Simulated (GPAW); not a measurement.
# GaSb (F-43m) in GPAW: notebook

Aim: see how the results for GaSb move with the level of theory and the settings. Levels: vdW-DF2, vdW-DF, PBEsol+D4, OLYP. Tasks: equation of state, band structure.

Program: GPAW 26.7.0. These are calculated values, not measurements. Logs are shortened: lines on timing, memory, paths and dates and some standing lists are left out, and cuts for length are marked. The log counts tension as positive stress, the text compression.

**Measured values to compare with.**

From a printed reference work, data compilation, for a bulk crystal of GaSb at 4.2 K: band gap 0.811 eV (direct).

How close the calculation comes is told below.

## 1. The structure

Symmetry: F-43m, No. 216, cubic system. The conventional cell has a = 6.118 Å, b = 6.118 Å, c = 6.118 Å, α = 90.00°, β = 90.00°, γ = 90.00°. Around Sb (site symmetry -43m) lie 4 Ga at 2.65 Å. Around Ga (site symmetry -43m) lie 4 Sb at 2.65 Å.

## 2. Equation of state, vdW-DF2

run.py

```python
from ase import Atoms
from ase.eos import EquationOfState
from ase.io import Trajectory
from ase.units import GPa
from gpaw import GPAW, PW

atoms = Atoms(['Sb', 'Ga'],
              cell=[[0.0, 3.059, 3.059],
                    [3.059, 0.0, 3.059],
                    [3.059, 3.059, 0.0]],
              scaled_positions=[[0.75, 0.75, 0.75],
                                [0.0, 0.0, 0.0]],
              pbc=True)

traj = Trajectory('eos.traj', 'w')
volumes, energies = [], []
for x in [0.94, 0.96, 0.98, 1.0, 1.02, 1.04, 1.06]:
    a = atoms.copy()
    a.set_cell(atoms.cell * x**(1 / 3), scale_atoms=True)
    calc = GPAW(mode=PW(600),
                xc={'name': 'vdW-DF2', 'backend': 'libvdwxc'},
                kpts={'size': (6, 6, 6), 'gamma': True},
                occupations={'name': 'fermi-dirac', 'width': 0.05},
                nbands=18,
                convergence={'density': 1e-05, 'energy': 1e-05},
                maxiter=150,
                txt=f'eos-{x:.2f}.txt')
    a.calc = calc
    energies.append(a.get_potential_energy(force_consistent=True))
    volumes.append(a.get_volume())
    calc.write(f'eos-{x:.2f}.gpw')
    traj.write(a)
    print(f'{x:.2f} {volumes[-1]:10.4f} A^3 {energies[-1]:14.6f} eV', flush=True)

v0, e0, B = EquationOfState(volumes, energies, eos='birchmurnaghan').fit()
print(f'V0 = {v0:.4f} A^3, E0 = {e0:.6f} eV, B0 = {B / GPa:.2f} GPa')
```

Potentials or basis: GPAW PAW data sets (gpaw-data 1.2.1), pw.

Command:

```sh
$ OMP_NUM_THREADS=1 python run.py
```

What it wrote:

```text
__  _  _
 | _ |_)|_||  |
 |__||  | ||/\| - 26.7.0

Input parameters:
  mode=PW(ecut=600.0),
  convergence={'density': 1e-05, 'energy': 1e-05},
  kpts=MonkhorstPack(size=(6, 6, 6), gamma=True),
  maxiter=150,
  nbands=18,
  occupations=Occupations(name='fermi-dirac', width=0.05),
  xc=XC(name='vdW-DF2', backend='libvdwxc')

Diagonalizing LCAO Hamiltonian
Converting LCAO to pw mode

                     Sb

       Ga

Atoms  # Å, Bohr magnetons
|   | symbol |        x |        y |        z |    initial magnetic moments |
|---|--------|----------|----------|----------|-----------------------------|
| 0 |     Sb | 4.526486 | 4.526486 | 4.526486 | ( 0.0000,  0.0000,  0.0000) |
| 1 |     Ga | 0.000000 | 0.000000 | 0.000000 | ( 0.0000,  0.0000,  0.0000) |

Unit cell  # Å
| periodic |        x |        y |        z |  lengths |    angles |
|----------|----------|----------|----------|----------|-----------|
|      yes | 0.000000 | 3.017657 | 3.017657 | 4.267612 | 60.000000 |
|      yes | 3.017657 | 0.000000 | 3.017657 | 4.267612 | 60.000000 |
|      yes | 3.017657 | 3.017657 | 0.000000 | 4.267612 | 60.000000 |

Number of symmetries: 24
Symmetry operations  # r_c * U_cc + t_c -> r_c
|    | kind |            matrix            |
|----|------|------------------------------|
|  0 |  E   |  1, 0, 0,  0, 1, 0,  0, 0, 1 |
|  1 |  σ   |  1, 0, 0,  0, 0, 1,  0, 1, 0 |
|  2 |  σ   |  1, 0,-1,  0, 1,-1,  0, 0,-1 |
|  3 |  C3  |  1, 0,-1,  0, 0,-1,  0, 1,-1 |
|  4 |  C3  |  1,-1, 0,  0,-1, 1,  0,-1, 0 |
|  5 |  σ   |  1,-1, 0,  0,-1, 0,  0,-1, 1 |
|  6 |  σ   |  0, 1, 0,  1, 0, 0,  0, 0, 1 |
|  7 |  C3  |  0, 1, 0,  0, 0, 1,  1, 0, 0 |
|  8 |  C2  |  0, 1,-1,  1, 0,-1,  0, 0,-1 |
|  9 |  S4  |  0, 1,-1,  0, 0,-1,  1, 0,-1 |
| 10 |  C3  |  0, 0, 1,  1, 0, 0,  0, 1, 0 |
| 11 |  σ   |  0, 0, 1,  0, 1, 0,  1, 0, 0 |
| 12 |  S4  |  0, 0,-1,  1, 0,-1,  0, 1,-1 |
| 13 |  C3  |  0, 0,-1,  0, 1,-1,  1, 0,-1 |
| 14 |  S4  |  0,-1, 1,  1,-1, 0,  0,-1, 0 |
| 15 |  C2  |  0,-1, 1,  0,-1, 0,  1,-1, 0 |
| 16 |  C3  |  0,-1, 0,  1,-1, 0,  0,-1, 1 |
| 17 |  S4  |  0,-1, 0,  0,-1, 1,  1,-1, 0 |
| 18 |  S4  | -1, 1, 0, -1, 0, 1, -1, 0, 0 |
| 19 |  C3  | -1, 1, 0, -1, 0, 0, -1, 0, 1 |
| 20 |  C3  | -1, 0, 1, -1, 1, 0, -1, 0, 0 |
| 21 |  S4  | -1, 0, 1, -1, 0, 0, -1, 1, 0 |
| 22 |  σ   | -1, 0, 0, -1, 1, 0, -1, 0, 1 |
| 23 |  C2  | -1, 0, 0, -1, 0, 1, -1, 1, 0 |

BZ-sampling:
  Number of BZ points: 216
  Number of IBZ points: 16

  Monkhorst-Pack size: [6, 6, 6]
  Monkhorst-Pack shift: [0.08333333333333333, 0.08333333333333333, 0.08333333333333333]

K-points  # in reciprocal-cell coordinates
|     |                                coordinates |     weight |
|-----|--------------------------------------------|------------|
|   0 | (  0.00000000,   0.00000000,   0.00000000) | 0.00462963 |
|   1 | (  0.16666667,   0.16666667,   0.00000000) | 0.02777778 |
|   2 | (  0.16666667,   0.16666667,   0.16666667) | 0.03703704 |
|   3 | (  0.33333333,   0.16666667,   0.16666667) | 0.05555556 |
|   4 | (  0.33333333,   0.33333333,  -0.33333333) | 0.05555556 |
|   5 | (  0.33333333,   0.33333333,   0.00000000) | 0.02777778 |
|   6 | (  0.33333333,   0.33333333,   0.16666667) | 0.11111111 |
|   7 | (  0.33333333,   0.33333333,   0.33333333) | 0.03703704 |
|   8 | (  0.50000000,   0.33333333,  -0.33333333) | 0.11111111 |
|   9 | (  0.50000000,   0.33333333,  -0.16666667) | 0.05555556 |
| ... |                                            |            |
|  15 | (  0.50000000,   0.50000000,   0.50000000) | 0.01851852 |

Plane wave coefficients: 1853
Cutoff: 600.0 eV

Spin-components: 1 (collinear spins)
Bands:           18
Projectors:      11
Spin-degeneracy: 2
Datatype:        complex128

Parallelization:
  kpt:    1
  domain: 1
  band:   1

Density:
  Valence electrons: 18.0
  Components: 1
  Grid points: [25 25 25]
  Charge: 0.0  # |e|

Potential:
  Grid points: [25 25 25]

species:
  Sb:
    name:    Antimony
    Z:       51.0
    valence: 15
    core:    36
    charge:  0.0  # [|e|]
    compensation charges:
      type: gauss
      rc: 0.36  # [Å]
      lmax: 2
    cutoffs:
      filter: 2.23  # [Å]
      core: 2.23  # [Å]
    projectors
    | kind |    occ | energy [eV] | rcut [Å] |
    |------|--------|-------------|----------|
    |   5s |  2.000 |     -12.815 |    1.154 |
    |   5p |  3.000 |      -4.830 |    1.233 |
    |   4d | 10.000 |     -33.514 |    1.196 |
    |    s |        |      14.396 |    1.154 |
    |    p |        |      22.381 |    1.233 |
    |    d |        |      -6.303 |    1.196 |

    Using partial waves for Sb as LCAO basis

  Ga:
    name:    Gallium
    Z:       31.0
    valence: 3
    core:    28
    charge:  0.0  # [|e|]
    compensation charges:
      type: gauss
      rc: 0.37  # [Å]
      lmax: 2
    cutoffs:
      filter: 2.06  # [Å]
      core: 4.17  # [Å]
    projectors
    | kind |    occ | energy [eV] | rcut [Å] |
    |------|--------|-------------|----------|
    |   4s |  2.000 |      -8.945 |    1.164 |
    |   4p |  1.000 |      -2.580 |    1.164 |
    |    s |        |      18.266 |    1.164 |
    |    p |        |      24.631 |    1.164 |
    |    d |        |       0.000 |    1.164 |

    Using partial waves for Ga as LCAO basis

Reference energy: -229166.229777  # eV

eigensolver:
  PPCG
  Converge bands: occupied
  niter=2

density mixing:
  MSR1-Mixer
  Pratt-step length: 0.05
  Maximum mixing coefficient: 0.75
  Old densities: 10
  SVD Regularization: 0.005
  Good broyden scale: 1.0
  Trust region scale: 1.0
  Backstep threshold: 4.0
  History deletion threshold: 6.0
  Fourier metric: weight=20.0, sigma=0.015

occupation numbers:
  Fermi-Dirac:
    width: 0.0500  # eV

poisson solver:
  ecut: 4800.0  # eV

xc functional:
  name: vdW-DF2 with libvdwxc
  Mode: serial
  Semilocal: GGA_X_RPW86+LDA_C_PW with 2 nearest neighbor stencil
  Local blocksize: 50 x 50 x 50
  PAW datasets: PBE

convergence criteria:
- Maximum integral of absolute [dens]ity change: 1e-05 electrons / valence electron
- Maximum [total energy] change in last 3 cyles: 1e-05 eV / valence electron
- Maximum integral of absolute [eigenst]ate change: 4e-08 eV^2 / valence electron
maximum number of iterations: 150

SCF iterations
|iter     | |      energy | eigst |  dens |
|---------|-|-------------|-------|-------|
|iter:   1| | -179.514549 | +0.25 |       |
|iter:   2| | -179.511368 | -1.86 | -1.28 |
|iter:   3| | -179.419812 | -1.93 | -1.30 |
|iter:   4| | -179.422243 | -2.64 | -1.91 |
|iter:   5| | -179.423541 | -4.04 | -2.52 |
|iter:   6| | -179.423691 | -4.80 | -3.07 |
|iter:   7| | -179.423710c| -5.76 | -3.68 |
|iter:   8| | -179.423713c| -6.13 | -4.17 |
|iter:   9| | -179.423713c| -7.60c| -5.11c|

Converged in 9 steps
Energy contributions relative to reference atoms: (reference = -229166.229777)

Energy contributions:
  Kinetic:          23.683746
  Coulomb:         -20.373714
  Zero:             -0.112122
  External:          0.000000
  Xc:             -182.621262
  Entropy:          -0.000723
  Spinorbit:         0.000000
  ----------------------------
  Free energy:    -179.424075
  Extrapolated:   -179.423713

dipole moment: (-10.826518, -10.826518, -10.826518)  # |e|*Ang

Fermi level: 5.568
Eigenvalues  # (at kpt = [0.000, 0.000, 0.000])
| band index |      eig [eV] | occ [0-2] |
|------------|---------------|-----------|
|          0 |       -23.682 |     2.000 |
|          1 |       -23.682 |     2.000 |
|          2 |       -23.682 |     2.000 |
|          3 |       -23.663 |     2.000 |
|          4 |       -23.663 |     2.000 |
|          5 |        -6.310 |     2.000 |
[... 10 lines left out ...]
|         16 |        15.110 |     0.000 |
|         17 |        15.110 |     0.000 |

Gap: 0.163 eV
Transition (v -> c):
  (s=0, k=0, n=8, [0.00, 0.00, 0.00]) -> (s=0, k=0, n=9, [0.00, 0.00, 0.00])
No difference between direct/indirect transitions
# Writing to eos-0.96.gpw (mode='')
```

It took 61 s on 1 thread of Arm Neoverse V2, shared host; peak memory 0.36 GiB.

Results:

```
Equilibrium volume : 32.97 Å³/atom (rough: see the caveat)
Bulk modulus       : 38 GPa (rough)
```

Energy against volume, from the lowest point:
```tsv
volume (Å³/atom)	energy (meV/atom)
26.907	154.77
27.480	116.67
28.052	84.24
28.625	56.74
29.197	33.71
29.770	14.93
30.342	0.00
```

Caveat: the minimum lies near or beyond the end of the volumes run; the PAW data sets were made with another functional, which shifts forces and pressure a little.

## 3. Band structure, vdW-DF, spin-orbit coupling, no magnetisation

run.py

```python
import numpy as np
from ase.dft.bandgap import bandgap
from ase.io import read, write
from gpaw import GPAW, PW
from gpaw.spinorbit import soc_eigenstates

atoms = read('GaSb.xyz')

calc = GPAW(mode=PW(600),
            xc={'name': 'vdW-DF', 'backend': 'libvdwxc'},
            kpts={'size': (6, 6, 6), 'gamma': True},
            occupations={'name': 'fermi-dirac', 'width': 0.05},
            nbands=18,
            convergence={'density': 1e-05, 'energy': 1e-05},
            maxiter=150,
            txt='gpaw.txt')
atoms.calc = calc
energy = atoms.get_potential_energy()
forces = atoms.get_forces()
calc.write('gs.gpw')
write('result.traj', atoms)
print(f'Energy: {energy:.6f} eV')
print('Forces (eV/A):')
print(forces.round(4))
print('Fermi level:', round(calc.get_fermi_level(), 4), 'eV')
print(f'Gap: {bandgap(calc)[0]:.4f} eV, direct: {bandgap(calc, direct=True)[0]:.4f} eV')

path = atoms.cell.bandpath('GXWKGLUWLK,UX', npoints=60, eps=1e-4)
bs_calc = calc.fixed_density(kpts=path, symmetry='off', nbands=30,
                             convergence={'bands': 'CBM+6.0', 'eigenstates': 1e-6}, txt='bands.txt')
bs = bs_calc.band_structure()
bs.write('bs.json')
print(f'Gap on the path: {bandgap(bs_calc)[0]:.4f} eV')

soc = soc_eigenstates(bs_calc, theta=54.7, phi=45)
np.savetxt('soc_bands.dat', soc.eigenvalues(), fmt='%.4f')
mesh = soc_eigenstates('gs.gpw', theta=54.7, phi=45)
np.savetxt('soc_mesh.dat', mesh.eigenvalues(), fmt='%.4f')
print('Fermi level with spin-orbit coupling:', round(mesh.fermi_level, 4), 'eV')
```

GaSb.xyz

```xyz
2
Lattice="0.0000000000 3.0590000000 3.0590000000 3.0590000000 0.0000000000 3.0590000000 3.0590000000 3.0590000000 0.0000000000" Properties=species:S:1:pos:R:3 pbc="T T T"
Sb     4.5885000000      4.5885000000      4.5885000000
Ga     0.0000000000      0.0000000000      0.0000000000
```

Potentials or basis: GPAW PAW data sets (gpaw-data 1.2.1), pw.

Command:

```sh
$ OMP_NUM_THREADS=1 python run.py
```

It took 32 s on 1 thread of Arm Neoverse V2, shared host; peak memory 0.3 GiB.

The run converged. Its results:

| Item | Value |
| --- | --- |
| Free energy | -98.3302 eV |
| Band gap along the path | none (metal or under the smearing width) |

Levels at the corners of the path, in eV from the Fermi level:
```tsv
point	band 14	band 15	band 16	band 17	band 18	band 19	band 20	band 21	band 22	band 23
Γ	-0.79	-0.18	-0.18	0.00	0.00	0.00	0.00	2.42	2.42	2.64
X	-7.02	-2.95	-2.95	-2.66	-2.66	0.74	0.74	1.11	1.11	8.28
W	-6.81	-3.78	-3.42	-3.31	-3.29	3.21	3.64	4.17	4.18	4.22
K	-6.78	-3.94	-3.71	-2.43	-2.40	1.22	1.26	3.62	3.77	6.29
Γ	-0.79	-0.18	-0.18	0.00	0.00	0.00	0.00	2.42	2.42	2.64
L	-6.56	-1.63	-1.63	-1.18	-1.18	0.22	0.22	3.49	3.49	3.62
U	-6.78	-3.94	-3.71	-2.43	-2.40	1.22	1.26	3.62	3.77	6.29
W	-6.81	-3.78	-3.42	-3.31	-3.29	3.21	3.64	4.17	4.18	4.22
L	-6.56	-1.63	-1.63	-1.18	-1.18	0.22	0.22	3.49	3.49	3.62
K	-6.78	-3.94	-3.71	-2.43	-2.40	1.22	1.26	3.62	3.77	6.29
U	-6.78	-3.94	-3.71	-2.43	-2.40	1.22	1.26	3.62	3.77	6.29
X	-7.02	-2.95	-2.95	-2.66	-2.66	0.74	0.74	1.11	1.11	8.28
```

Caveat: spin-orbit coupling was added after a scalar SCF, so levels and gaps hold it while energy, forces, pressure and moments don't; this program's spin-orbit splittings come out too wide for heavy elements; the PAW data sets were made with another functional, which shifts forces and pressure a little; this crystal is a semiconductor, whose small gap the functional closes, so the metal is an error of the method.

## 4. Equation of state, PBEsol+D4

run.py

```python
from ase import Atoms
from ase.calculators.mixing import SumCalculator
from ase.eos import EquationOfState
from ase.io import Trajectory
from ase.units import GPa
from dftd4.ase import DFTD4
from gpaw import GPAW, PW, setup_paths

setup_paths.insert(0, '.')

atoms = Atoms(['Sb', 'Ga'],
              cell=[[0.0, 3.059, 3.059],
                    [3.059, 0.0, 3.059],
                    [3.059, 3.059, 0.0]],
              scaled_positions=[[0.75, 0.75, 0.75],
                                [0.0, 0.0, 0.0]],
              pbc=True)

traj = Trajectory('eos.traj', 'w')
volumes, energies = [], []
for x in [0.94, 0.96, 0.98, 1.0, 1.02, 1.04, 1.06]:
    a = atoms.copy()
    a.set_cell(atoms.cell * x**(1 / 3), scale_atoms=True)
    calc = GPAW(mode=PW(600),
                xc='PBEsol',
                kpts={'size': (6, 6, 6), 'gamma': True},
                occupations={'name': 'fermi-dirac', 'width': 0.05},
                nbands=18,
                convergence={'density': 1e-05, 'energy': 1e-05},
                maxiter=150,
                txt=f'eos-{x:.2f}.txt')
    a.calc = SumCalculator([calc, DFTD4(method='pbesol')])
    energies.append(a.get_potential_energy())
    volumes.append(a.get_volume())
    p = -a.get_stress()[:3].mean() / GPa
    calc.write(f'eos-{x:.2f}.gpw')
    traj.write(a)
    print(f'{x:.2f} {volumes[-1]:10.4f} A^3 {energies[-1]:14.6f} eV {p:9.3f} GPa', flush=True)

v0, e0, B = EquationOfState(volumes, energies, eos='birchmurnaghan').fit()
print(f'V0 = {v0:.4f} A^3, E0 = {e0:.6f} eV, B0 = {B / GPa:.2f} GPa')
```

Potentials or basis: PAW data sets generated in the run's folder for this functional, pw.

Command:

```sh
$ gpaw-setup -f PBEsol Ga Sb
$ OMP_NUM_THREADS=1 python run.py
```

Wall time 59 s (1 thread of Arm Neoverse V2, shared host); peak memory 0.27 GiB.

Results (log left out):

```
Equilibrium volume                      : 27.88 Å³/atom
Bulk modulus                            : 54 GPa
Pressure derivative of the bulk modulus : 4.6 (rough: it moves with the points fitted)
```

Energy against volume, from the lowest point:
| volume (Å³/atom) | energy (meV/atom) |
| --- | --- |
| 26.907 | 6.00 |
| 27.480 | 0.76 |
| 28.052 | 0.00 |
| 28.625 | 3.07 |
| 29.197 | 9.46 |
| 29.770 | 18.96 |
| 30.342 | 31.30 |

Spin-orbit coupling is left out, which matters for the levels of Sb.

[end of part 1 of 2]
